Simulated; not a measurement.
Te2Pd:

```xyz
3
Lattice="4.0280 0.0000 0.0000 -2.0140 3.4884 0.0000 0.0000 0.0000 5.1180" Properties=species:S:1:pos:R:3 pbc="T T T"
Te    0.0000    2.3256    1.2795
Te    2.0140    1.1628    3.8385
Pd    0.0000    0.0000    0.0000
```

Base run:

```yaml
Program: an electronic-structure code
Functional: PBE
Potentials_or_basis: built-in PAW
Cutoff: "420 eV (not typed: the program's choice for these potentials)"
k_mesh: 8 × 8 × 5
Occupations: fermi-dirac, width 0.05 eV
Spin: no spin polarisation
```

Its results: band gap on the k mesh none (metal or under the smearing width); pressure 7.5 GPa; largest force 1.002 eV/Å.

Problem. The run is repeated on the same cell with these changes: functional from PBE to RPBE. What comes out?

Solution. Band gap on the k mesh none (metal or under the smearing width); pressure 9.7 GPa; largest force 1.086 eV/Å.

RPBE binds less tightly than PBE, so the same cell stands under more pressure.

Caveats: spin-orbit coupling is left out, which moves the levels of the heavy elements; forces of over 1 eV/Å show positions far from the minimum, so gaps and moduli don't describe the material at rest; the PAW data sets come from PBE, with cores solved anew for the run's functional, which leaves a small shift of forces and pressure (some runs).

Wall time of the runs with 3 atoms in the input: PBE band structure, 5 s; RPBE band structure, 5.1 s. They ran on 2 threads of Arm Neoverse V2. Launch command: `dft run input.yaml --threads 2 --pin off --max-ram 5632MiB --backend cpu --events-out ev --progress --plain --runs-dir out`. Each time covers all that its run computed. The hosts were shared, so the times are rough. The program was a development build.
